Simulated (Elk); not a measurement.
## Eigenvalues along a path: HfOs, speed of light × 100

```xyz
2
Lattice="3.2390 0.0000 0.0000 0.0000 3.2390 0.0000 0.0000 0.0000 3.2390" Properties=species:S:1:pos:R:3 pbc="T T T"
Hf    0.0000    0.0000    0.0000
Os    1.6195    1.6195    1.6195
```

The cell is entry 1523505 of the Crystallography Open Database, unrelaxed.

All numbers are PBE results (non-relativistic) from Elk 11.2.3 (with local patches), with a Γ-centred 10×10×10 k mesh, Fermi–Dirac smearing of 0.054 eV, R·Kmax = 7.5, lmax = 8, sphere radii Hf 2.51, Os 2.51 bohr, no spin polarisation. Methods: all-electron APW+lo with Dirac cores.

This run: speed of light scaled by 100.

The speed of light is scaled for the sake of the experiment: × 100 is the non-relativistic limit, where spin–orbit splittings vanish.

Elk's basis wasn't converged run by run.

Path points, in fractions of the reciprocal vectors: Γ (0.000, 0.000, 0.000), X (0.000, 0.500, 0.000), M (0.500, 0.500, 0.000), R (0.500, 0.500, 0.500). The distance column jumps between branches of the path. Levels in eV from the Fermi level; bands 16 to 34, counted from the lowest band of the run. The gap is zero.

```
# k(1/Å) point b16 b17 b18 b19 b20 b21 b22 b23 b24 b25 b26 b27 b28 b29 b30 b31 b32 b33 b34
0.000 Γ -17.47 -17.47 -17.47 -17.47 -17.47 -17.47 -17.46 -6.54 -5.66 -5.66 -2.03 -2.03 -2.03 1.90 1.90 5.35 5.35 5.35 9.03
0.194 - -17.47 -17.47 -17.47 -17.47 -17.47 -17.47 -17.46 -6.33 -5.55 -5.47 -2.05 -2.05 -1.96 1.61 2.01 4.56 4.56 5.18 8.51
0.388 - -17.48 -17.48 -17.47 -17.47 -17.47 -17.47 -17.47 -5.72 -5.24 -4.93 -2.08 -2.08 -1.76 0.85 2.28 3.22 3.22 4.71 7.34
0.582 - -17.49 -17.48 -17.47 -17.47 -17.47 -17.46 -17.46 -4.87 -4.76 -4.21 -2.10 -2.10 -1.47 -0.13 2.06 2.06 2.42 4.12 6.32
0.776 - -17.49 -17.49 -17.48 -17.48 -17.47 -17.46 -17.46 -4.20 -4.07 -3.51 -2.08 -2.08 -1.22 -1.06 1.27 1.27 2.12 3.59 6.05
0.970 X -17.50 -17.49 -17.48 -17.48 -17.47 -17.46 -17.46 -3.89 -3.75 -3.16 -2.06 -2.06 -1.50 -1.10 0.98 0.98 1.81 3.39 6.15
1.164 - -17.50 -17.48 -17.48 -17.47 -17.47 -17.46 -17.46 -4.01 -3.57 -3.51 -2.28 -2.00 -1.64 -0.80 0.81 1.68 2.17 3.67 6.17
1.358 - -17.49 -17.48 -17.48 -17.47 -17.47 -17.46 -17.46 -4.45 -4.20 -2.90 -2.77 -2.49 -1.24 0.29 0.66 2.71 2.95 4.30 6.17
1.552 - -17.49 -17.48 -17.47 -17.47 -17.46 -17.46 -17.46 -4.94 -4.80 -3.28 -3.18 -1.85 -0.03 0.65 1.40 2.90 4.25 4.98 5.99
1.746 - -17.49 -17.49 -17.47 -17.47 -17.47 -17.46 -17.46 -5.29 -5.19 -3.64 -3.62 -0.63 0.71 1.25 2.31 2.48 5.26 5.48 5.59
1.940 M -17.49 -17.49 -17.47 -17.46 -17.46 -17.46 -17.46 -5.42 -5.31 -3.77 -3.77 0.10 0.89 1.91 1.91 2.66 5.36 5.68 5.68
2.168 - -17.49 -17.49 -17.47 -17.47 -17.47 -17.46 -17.46 -5.26 -5.13 -3.67 -3.49 -0.78 0.26 1.67 2.21 2.27 4.95 5.64 5.75
2.397 - -17.49 -17.48 -17.47 -17.47 -17.47 -17.46 -17.46 -4.96 -4.68 -3.38 -2.71 -2.23 -1.03 1.11 1.65 2.27 3.49 5.54 6.82
2.626 - -17.48 -17.48 -17.47 -17.47 -17.47 -17.46 -17.46 -4.90 -4.58 -3.61 -2.96 -2.02 -1.75 1.05 1.39 2.12 2.34 5.42 7.94
2.854 - -17.48 -17.47 -17.47 -17.47 -17.47 -17.47 -17.46 -5.50 -5.04 -4.71 -2.51 -2.17 -1.46 1.28 1.99 2.42 2.59 5.35 8.68
3.083 - -17.48 -17.47 -17.47 -17.47 -17.47 -17.47 -17.46 -6.25 -5.49 -5.42 -2.16 -2.06 -1.83 1.66 1.91 4.18 4.24 5.34 8.97
3.312 Γ -17.47 -17.47 -17.47 -17.47 -17.47 -17.47 -17.46 -6.54 -5.66 -5.66 -2.03 -2.03 -2.03 1.90 1.90 5.35 5.35 5.35 9.03
3.552 - -17.47 -17.47 -17.47 -17.47 -17.47 -17.47 -17.47 -6.22 -5.43 -5.43 -2.14 -2.14 -1.77 1.79 1.79 3.74 4.90 4.90 9.56
3.792 - -17.48 -17.47 -17.47 -17.47 -17.47 -17.47 -17.47 -5.37 -4.79 -4.79 -2.49 -2.49 -1.49 1.68 1.68 1.97 3.99 3.99 10.62
4.032 - -17.48 -17.48 -17.48 -17.47 -17.47 -17.47 -17.47 -4.30 -3.91 -3.91 -2.96 -2.96 -2.47 1.86 1.86 2.71 3.15 3.15 11.08
4.272 - -17.48 -17.48 -17.48 -17.47 -17.47 -17.47 -17.46 -3.82 -3.34 -3.34 -3.01 -3.01 -2.98 1.80 1.80 3.07 3.07 4.98 10.93
4.512 - -17.48 -17.48 -17.48 -17.47 -17.46 -17.46 -17.46 -4.10 -3.44 -3.44 -2.38 -2.38 -2.17 1.11 1.11 4.03 4.03 7.46 10.30
4.752 - -17.48 -17.48 -17.48 -17.48 -17.46 -17.46 -17.45 -3.71 -3.33 -3.33 -2.07 -2.07 -1.84 0.46 0.46 5.10 5.10 8.74 9.67
4.992 R -17.48 -17.48 -17.48 -17.48 -17.45 -17.45 -17.45 -3.22 -3.22 -3.22 -1.99 -1.99 -1.99 0.21 0.21 5.59 5.59 8.13 10.97
5.220 - -17.48 -17.48 -17.48 -17.48 -17.46 -17.46 -17.46 -3.62 -3.48 -3.25 -2.31 -2.00 -1.58 0.30 0.51 4.96 5.34 8.71 10.10
5.449 - -17.49 -17.48 -17.48 -17.47 -17.47 -17.46 -17.46 -4.09 -3.85 -3.28 -2.89 -2.15 -1.06 0.57 1.04 3.63 4.90 8.51 9.01
5.677 - -17.49 -17.48 -17.48 -17.47 -17.47 -17.47 -17.46 -4.25 -3.97 -3.37 -3.23 -2.37 -0.96 0.88 1.33 2.10 4.63 6.61 7.72
5.906 - -17.49 -17.48 -17.48 -17.47 -17.47 -17.46 -17.46 -4.03 -3.83 -3.69 -3.02 -2.36 -1.26 0.62 1.12 1.28 4.38 4.54 6.61
6.135 - -17.49 -17.48 -17.48 -17.47 -17.47 -17.46 -17.46 -3.84 -3.74 -3.52 -2.58 -1.75 -1.74 -0.68 1.08 1.21 2.63 3.75 6.21
6.363 X -17.50 -17.49 -17.48 -17.48 -17.47 -17.46 -17.46 -3.89 -3.75 -3.16 -2.06 -2.06 -1.50 -1.10 0.98 0.98 1.81 3.39 6.15
7.735 R -17.48 -17.48 -17.48 -17.48 -17.45 -17.45 -17.45 -3.22 -3.22 -3.22 -1.99 -1.99 -1.99 0.21 0.21 5.59 5.59 8.13 10.97
7.977 - -17.48 -17.48 -17.48 -17.48 -17.46 -17.46 -17.46 -3.53 -3.45 -3.45 -2.81 -1.44 -1.44 0.18 0.55 4.78 5.55 8.78 10.05
8.220 - -17.48 -17.48 -17.47 -17.47 -17.46 -17.46 -17.46 -4.28 -4.12 -3.68 -3.68 -0.26 -0.26 0.15 0.85 3.62 5.47 8.34 8.34
8.462 - -17.49 -17.49 -17.47 -17.46 -17.46 -17.46 -17.46 -5.07 -5.02 -3.76 -3.76 0.11 0.90 1.10 1.10 2.90 5.39 6.60 6.60
8.705 M -17.49 -17.49 -17.47 -17.46 -17.46 -17.46 -17.46 -5.42 -5.31 -3.77 -3.77 0.10 0.89 1.91 1.91 2.66 5.36 5.68 5.68
```

Timing: the Elk run behind this (2 atoms in its input) took 50 s of wall time on one thread of Arm Neoverse V1. The command was `OMP_NUM_THREADS=1 elk`. The host was shared with other jobs, which can slow a run.
